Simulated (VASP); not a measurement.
# SnP (Fm-3m) in VASP: settings compared

One crystal, SnP, is run at these levels: PBE, revPBE; tasks: single point.

All numbers are computed with VASP 6.6.1; they aren't measurements. Logs are shortened: lines on timing, memory, paths and dates and some standing lists are left out, and cuts for length are marked.

### Step 1. The structure

It takes space group Fm-3m (No. 225, cubic). Conventional cell: a = 5.559 Å, b = 5.559 Å, c = 5.559 Å, α = 90.00°, β = 90.00°, γ = 90.00°. Sn (site symmetry m-3m) is surrounded by 6 P at 2.78 Å. P (site symmetry m-3m) has 6 Sn at 2.78 Å as nearest neighbours.

The cell comes from a database or a generator and needn't be the stable form of this composition.

### Step 2. Single point, PBE

INCAR

```
SYSTEM = SnP
PREC     = Accurate       ! precision mode
ENCUT    = 520            ! plane-wave cutoff, eV
EDIFF    = 1E-7           ! SCF threshold, eV
ISMEAR   = -1             ! smearing method
SIGMA    = 0.03           ! smearing width, eV
LREAL    = .False.        ! projectors in reciprocal space
LASPH    = .True.         ! aspherical terms in the spheres
NELM     = 80             ! most SCF steps
ALGO     = Normal         ! electronic algorithm
ISIF     = 2              ! what is computed and relaxed
LWAVE    = .False.        ! write WAVECAR
LCHARG   = .True.         ! write CHGCAR
GGA      = PE             ! functional
LELF     = .True.         ! ELF
LVHAR    = .True.       
NBANDS   = 16             ! bands
```

KPOINTS

```
regular mesh
0
Gamma
  4 4 4
  0 0 0
```

POSCAR

```
SnP
1.0
    0.0000000000      2.7793363473      2.7793363473
    2.7793363473      0.0000000000      2.7793363473
    2.7793363473      2.7793363473      0.0000000000
Sn P
1 1
Direct
    0.5000000000      0.5000000000      0.5000000000
    0.0000000000      0.0000000000      0.0000000000
```

Potentials or basis: VASP PAW PBE potentials, release 64 (Sn_d, P).

On the command line:

```sh
$ cat potpaw_PBE.64/Sn_d/POTCAR potpaw_PBE.64/P/POTCAR > POTCAR
$ mpirun -np 1 vasp_std > vasp.out
```

OUTCAR:

```text
SYSTEM = SnP
   PREC = Accurate
   ENCUT = 520
   EDIFF = 1E-7
   ISMEAR = -1
   LREAL = .False.
   LASPH = .True.
   NELM = 80
   ISIF = 2
   GGA = PE

 ion  position               nearest neighbor table
   1  0.500  0.500  0.500-   2 2.78   2 2.78   2 2.78   2 2.78   2 2.78   2 2.78
   2  0.000  0.000  0.000-   1 2.78   1 2.78   1 2.78   1 2.78   1 2.78   1 2.78

  LATTYP: Found a face centered cubic cell.
 ALAT       =     5.5586726946

  Lattice vectors:

 A1 = (   0.0000000000,   2.7793363473,   2.7793363473)
 A2 = (   2.7793363473,   0.0000000000,   2.7793363473)
 A3 = (   2.7793363473,   2.7793363473,   0.0000000000)

Analysis of symmetry for initial positions (statically):
=====================================================================
 Subroutine PRICEL returns:
 Original cell was already a primitive cell.

 Routine SETGRP: Setting up the symmetry group for a
 face centered cubic supercell.

 Subroutine GETGRP returns: Found 48 space group operations
 (whereof 48 operations were pure point group operations)
 out of a pool of 48 trial point group operations.

The static configuration has the point symmetry O_h .

Analysis of symmetry for dynamics (positions and initial velocities):
=====================================================================
 Subroutine PRICEL returns:
 Original cell was already a primitive cell.

 Routine SETGRP: Setting up the symmetry group for a
 face centered cubic supercell.

 Subroutine GETGRP returns: Found 48 space group operations
 (whereof 48 operations were pure point group operations)
 out of a pool of 48 trial point group operations.

The dynamic configuration has the point symmetry O_h .

 Subroutine INISYM returns: Found 48 space group operations
 (whereof 48 operations are pure point group operations),
 and found     1 'primitive' translations

----------------------------------------------------------------------------------------

                                     Primitive cell

  volume of cell :      42.9391

  direct lattice vectors                    reciprocal lattice vectors
     0.000000000  2.779336347  2.779336347    -0.179899061  0.179899061  0.179899061
     2.779336347  0.000000000  2.779336347     0.179899061 -0.179899061  0.179899061
     2.779336347  2.779336347  0.000000000     0.179899061  0.179899061 -0.179899061

  length of vectors
[... 64 lines left out ...]
   NELM   =     80;   NELMIN=  2; NELMDL= -5     # of ELM steps
   EDIFF  = 0.1E-06   stopping-criterion for ELM
   LREAL  =      F    real-space projection
   EDIFFG = 0.1E-05   stopping-criterion for IOM
   NSW    =      0    number of steps for IOM
   IBRION =     -1    ionic relax: 0-MD 1-quasi-New 2-CG
   NFREE  =      0    steps in history (QN), initial steepest desc. (CG)
   ISIF   =      2    stress and relaxation
   ISYM   =      2    0-nonsym 1-usesym 2-fastsym
   POTIM  = 0.5000    time-step for ionic-motion
   TEBEG  =    0.0;   TEEND  =   0.0 temperature during run
   PSTRESS=    0.0 pullay stress
   NELECT =      19.0000    total number of electrons
   NUPDOWN=      -1.0000    fix difference up-down
   EMIN   =  10.00;   EMAX   =-10.00  energy-range for DOS
   EFERMI =   0.00;   METHOD = LEGACY
   ISMEAR =    -1;   SIGMA  =   0.03  broadening in eV -4-tet -1-fermi 0-gaus
   EFERMI_NEDOS =   21; number of points for ismear=-14 and -15
   IALGO  =     38    algorithm
   IMIX   =      4    mixing-type and parameters
     AMIX     =   0.40;   BMIX     =  1.00
     AMIX_MAG =   1.60;   BMIX_MAG =  1.00
  volume/ion in A,a.u.               =      21.47       144.88
  Fermi-wavevector in a.u.,A,eV,Ry     =   1.247503  2.357439 21.174253  1.556264
  Thomas-Fermi vector in A             =   2.381632
   LORBIT       =      0    0 simple, 1 ext, 2 COOP (PROOUT), +10 PAW based schemes
   GGA     = PE    functional components
   LHFCALC =     F    Hartree Fock is set to
   AEXX    =    0.0000 exact exchange contribution
   IVDW    =     0    specifies the selected vdW correction
   LEPSILON=     F    determine dielectric tensor
   LRPA    =     F    only Hartree local field effects (RPA)
 non-spin polarized calculation
  energy-cutoff  :      520.00
  volume of cell :       42.94
 maximum number of plane-waves:      1174
 NGX is ok and might be reduce to    30
   NGX = 15   NGY = 15   NGZ = 15

 number of electron      19.0000006 magnetization

 Free energy of the ion-electron system (eV)
  ---------------------------------------------------
  ext. energy  EPLUGINS =         0.00000000
  ---------------------------------------------------
  free energy    TOTEN  =        -9.29424930 eV

  energy without entropy =       -9.28998132  energy(sigma->0) =       -9.29211531

 E-fermi :   7.2490     XC(G=0): -10.4917

 val. band max:        7.2158881330   @ k =   0.5000   0.0000   0.0000
 cond. band min:       8.4509017878   @ k =  -0.2500   0.2500   0.0000
 fundamental gap:      1.2350136548
 Fermi energy:         7.2490089646

 k-point     1 :       0.0000    0.0000    0.0000
  band No.  band energies     occupation
      1     -13.4962      2.00000
      2     -13.4962      2.00000
      3     -13.4907      2.00000
      4     -13.4907      2.00000
      5     -13.4907      2.00000
      6      -5.0856      2.00000
[... 129 lines left out ...]
      3     -13.4781      2.00000
      4     -13.4781      2.00000
      5     -13.4461      2.00000
      6      -1.7160      2.00000
[... 8 lines left out ...]
     15      17.3142      0.00000
     16      20.7184      0.00000

------------------------ aborting loop because EDIFF is reached ----------------------------------------

  FORCE on cell =-STRESS in cart. coord.  units (eV):
  Direction    XX          YY          ZZ          XY          YZ          ZX
  --------------------------------------------------------------------------------------
  -------------------------------------------------------------------------------------
  Total        0.2697507      0.2697507      0.2697507      0.0000000     -0.0000000      0.0000000
  in kB       10.0651411     10.0651411     10.0651411      0.0000000     -0.0000000      0.0000000
  external PRESSURE =      10.0651411 kB  Pullay stress =       0.0000000 kB

 VOLUME and BASIS-vectors are now :
 -----------------------------------------------------------------------------
  energy-cutoff  :      520.00
  volume of cell :       42.94
      direct lattice vectors                 reciprocal lattice vectors
     0.000000000  2.779336347  2.779336347    -0.179899061  0.179899061  0.179899061
     2.779336347  0.000000000  2.779336347     0.179899061 -0.179899061  0.179899061
     2.779336347  2.779336347  0.000000000     0.179899061  0.179899061 -0.179899061

 POSITION                                       TOTAL-FORCE (eV/Angst)
 -----------------------------------------------------------------------------------
      2.77934      2.77934      2.77934         0.000000     -0.000000     -0.000000
      0.00000      0.00000      0.00000        -0.000000      0.000000      0.000000
 -----------------------------------------------------------------------------------
    total drift:                                0.000000      0.000000      0.000000

  FREE ENERGIE OF THE ION-ELECTRON SYSTEM (eV)
  ---------------------------------------------------
  free  energy   TOTEN  =        -9.2942492991 eV

  energy  without entropy=       -9.2899813174  energy(sigma->0) =       -9.29211531
```

OSZICAR:

```text
N       E                     dE             d eps       ncg     rms          rms(c)
DAV:   1     0.112857737211E+03    0.11286E+03   -0.94255E+03   256   0.150E+03
DAV:   2    -0.112907208689E+01   -0.11399E+03   -0.11101E+03   280   0.359E+02
DAV:   3    -0.932404729998E+01   -0.81950E+01   -0.81723E+01   336   0.810E+01
DAV:   4    -0.949716060039E+01   -0.17311E+00   -0.17309E+00   328   0.127E+01
DAV:   5    -0.950203303458E+01   -0.48724E-02   -0.48724E-02   336   0.205E+00    0.388E+00
DAV:   6    -0.929733351548E+01    0.20470E+00   -0.41698E-01   392   0.576E+00    0.238E+00
DAV:   7    -0.929324456034E+01    0.40890E-02   -0.58985E-02   336   0.145E+00    0.110E+00
DAV:   8    -0.929410384902E+01   -0.85929E-03   -0.42793E-03   288   0.652E-01    0.740E-02
DAV:   9    -0.929420967149E+01   -0.10582E-03   -0.15174E-04   344   0.126E-01    0.668E-02
DAV:  10    -0.929424511919E+01   -0.35448E-04   -0.40139E-05   296   0.673E-02    0.119E-02
DAV:  11    -0.929424939499E+01   -0.42758E-05   -0.80137E-06   360   0.394E-02    0.866E-03
DAV:  12    -0.929424929906E+01    0.95930E-07   -0.58770E-07   304   0.596E-03
   1 F= -.92942493E+01 E0= -.92921153E+01  d E =-.426798E-02
```

Run time: 4.7 s. Hardware: 1 thread of Intel Xeon Platinum 8559C (Emerald Rapids), shared host; peak memory 0.16 GiB.

What came out:

| Property | Result |
| --- | --- |
| Free energy | -9.2942 eV |
| Pressure | 1.0 GPa |
| Band gap on the k mesh | none (metal or under the smearing width) |

Caveat: the k mesh is coarse (spacing up to 0.49 Å⁻¹), so the values aren't converged.

### Step 3. Single point, PBE

INCAR

```
PREC = Accurate
ENCUT = 520
EDIFF = 1E-6
ISMEAR = -1
SIGMA = 0.04
LREAL = False
LASPH = True
NELM = 80
ALGO = Fast
ISIF = 2
LWAVE = False
LCHARG = False
GGA = PE
NBANDS = 16
```

KPOINTS

```
Automatic mesh
0
Gamma
  4 4 4
```

POSCAR is that of step 2.

Potentials or basis: VASP PAW PBE potentials, release 64 (Sn_d, P).

On the command line:

```sh
$ cat potpaw_PBE.64/Sn_d/POTCAR potpaw_PBE.64/P/POTCAR > POTCAR
$ mpirun -np 1 vasp_std > vasp.out
```

It took 7.5 s on 1 thread of Intel Xeon Platinum 8375C at 2.90GHz (Ice Lake), shared host; peak memory 0.15 GiB.

It converged, with:

```yaml
Free_energy: -9.2957 eV
Pressure: 1.0 GPa
Band_gap_on_the_k_mesh: none (metal or under the smearing width)
```

Levels at points of the mesh, in eV from the Fermi level:
```tsv
k point	band 5	band 6	band 7	band 8	band 9	band 10	band 11	band 12	band 13	band 14
(0.00, 0.00, 0.00)	-20.75	-12.35	-0.95	-0.47	-0.47	-0.47	6.58	6.58	6.58	6.82
(0.50, 0.00, 0.00)	-20.72	-9.90	-7.81	-0.04	-0.04	1.93	2.19	2.19	3.58	10.77
(0.50, 0.50, 0.00)	-20.71	-9.26	-5.27	-4.42	-2.66	-2.66	3.36	8.61	8.61	9.65
```

Caveat: the k mesh is coarse (spacing up to 0.49 Å⁻¹), so the values aren't converged.

### Step 4. Single point, revPBE

INCAR

```
SYSTEM = SnP
PREC = Accurate ; ENCUT = 520
EDIFF = 1E-6 ; ISMEAR = 0
SIGMA = 0.1 ; LREAL = .FALSE.
LASPH = .TRUE. ; NELM = 100
ALGO = Normal ; ISIF = 2
LWAVE = .FALSE. ; LCHARG = .FALSE.
GGA = RE ; NBANDS = 16
```

KPOINTS

```
regular mesh
0
G
  5 5 5
  0 0 0
```

POSCAR is that of step 3.

On the command line:

```sh
$ cat potpaw_PBE.64/Sn_d/POTCAR potpaw_PBE.64/P/POTCAR > POTCAR
$ mpirun -np 1 vasp_std > vasp.out
```

It took 9.8 s on 1 thread of Intel Xeon Platinum 8488C (Sapphire Rapids), shared host; peak memory 0.16 GiB.

The run converged. Its results:

| Item | Value |
| --- | --- |
| Free energy | -8.5884 eV |
| Pressure | 2.0 GPa |
| Band gap on the k mesh | none (metal or under the smearing width) |

Levels at points of the mesh, in eV from the Fermi level:
```csv
k point,band 7,band 8,band 9,band 10,band 11,band 12
"(0.00, 0.00, 0.00)",-1.47,-1.06,-1.06,-1.06,6.00,6.00
```

Caveat: the k mesh is coarse (spacing up to 0.39 Å⁻¹), so the values aren't converged; the PAW data sets were made with another functional, which shifts forces and pressure a little.

### Step 5. The runs side by side

| level | k mesh | smearing | gap on the mesh (eV) | pressure (GPa) |
| --- | --- | --- | --- | --- |
| PBE | 4 × 4 × 4 | fermi-dirac 0.03 eV | none | 1.0 |
| PBE | 4 × 4 × 4 | fermi-dirac 0.04 eV | none | 1.0 |
| revPBE | 5 × 5 × 5 | gaussian 0.1 eV | none | 2.0 |

Alike in all rows: task single point; potentials or basis VASP PAW PBE potentials, release 64 (Sn_d, P); no spin polarisation; cell as given; cutoff (eV) 520; the mesh is coarse, so values aren't converged.

Caveats: all runs use coarse meshes; the PAW data sets were made with another functional, which shifts forces and pressure a little (some runs).

Total energies depend on the potentials used, so only differences within one code and one set of settings carry meaning.
